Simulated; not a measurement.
**Calculated gradients around a point defect for ZnS with Li replacing Zn**

Defect: Li replacing Zn, cell charge -1, 54 atoms; a supercell of ZnS (zinc blende type, F-43m) built from a COD entry, with the ions relaxed around the defect (PBE).

```cif
data_LiZn26S27
_symmetry_space_group_name_H-M 'F-43m'
_symmetry_Int_Tables_number 216
_cell_length_a 16.2435
_cell_length_b 16.2435
_cell_length_c 16.2435
_cell_angle_alpha 90.000
_cell_angle_beta 90.000
_cell_angle_gamma 90.000
loop_
_atom_site_label
_atom_site_type_symbol
_atom_site_symmetry_multiplicity
_atom_site_Wyckoff_symbol
_atom_site_fract_x
_atom_site_fract_y
_atom_site_fract_z
Li Li 4 a 0.0000 0.0000 0.0000
Zn2 Zn 48 h 0.1654 0.9980 0.1654
Zn5 Zn 16 e 0.3329 0.8329 0.1671
Zn9 Zn 16 e 0.6664 0.6664 0.3336
Zn15 Zn 24 f 0.5000 0.6673 0.5000
S28 S 16 e 0.0835 0.9165 0.0835
S29 S 24 g 0.2500 0.9169 0.2500
S33 S 48 h 0.5834 0.7503 0.4166
S41 S 16 e 0.4166 0.5834 0.4166
S54 S 4 c 0.7500 0.2500 0.7500
```

One atom of each set is listed; the run and its k-mesh use a cell of 54 atoms with edges of 11.49, 11.49, 11.49 Å.

All values are calculated (DFT, PBE, plane waves and PAW (field gradients read without the response of the frozen cores, which leaves them typically 4 to 6 % off), scalar-relativistic, 420 eV cutoff, Γ-centred 3×3×3 k-points, Fermi–Dirac smearing 0.01 eV, cell charge -1), not measured.

V_zz is the principal component of the electric field gradient with the largest magnitude, η = (V_xx − V_yy)/V_zz and C_Q = eQV_zz/h.

Moments used: Q(7Li) = -40.10 mb; Q(33S) = -69.40 mb; Q(67Zn) = 122.0 mb.

**Question.** List the sites by distance from the defect with their parameters.

**Answer.** The run is not spin-polarised.

```tsv
site	atoms alike	distance (Å)	V_zz (10²¹ V/m²)	η	C_Q (MHz)
Li	1	0.00	0.00	–	0
S28	4	2.35	-7.17	0.00	12.0
Zn2	12	3.80	-1.87	0.40	-5.53
S33	12	4.49	0.34	0.94	-0.572
Zn15	6	5.40	-0.32	0.89	-0.949
S29	6	5.90	-0.63	0.63	1.06
Zn9	4	6.63	0.29	0.00	0.856
Zn5	4	6.63	0.41	0.00	1.22
S41	4	7.03	-0.064	0.00	0.107
S54	1	7.03	0.00	–	0
```

In the pure host every site is cubic and has no gradient, so all of these come from the defect and its images.

The impurity has 4 S at 2.35 Å.

The defect repeats with the cell of 54 atoms, so it feels its images. S29, Zn9, Zn5, S41 and S54 lie about as near to a second image as to the first, so V_zz and η there (zeros too) aren't those beside a lone defect. The relaxation keeps the site symmetry -43m of the start, so the impurity can't leave its site; a start off the site could end lower. A uniform background compensates the cell's charge. Where η is near 1 the sign of V_zz means little.

The run behind this (54 atoms in its input) took 1.8 min (wall time) on 4 threads of Intel Xeon Platinum 8375C (Ice Lake), with a peak memory of 6.2 GiB. Command: `dft run input.yaml --threads 4 --pin off --max-ram 8192MiB --backend cpu --events-out ev --progress --plain --runs-dir out`. The machine was shared, so the time is rough. The program was a development build.
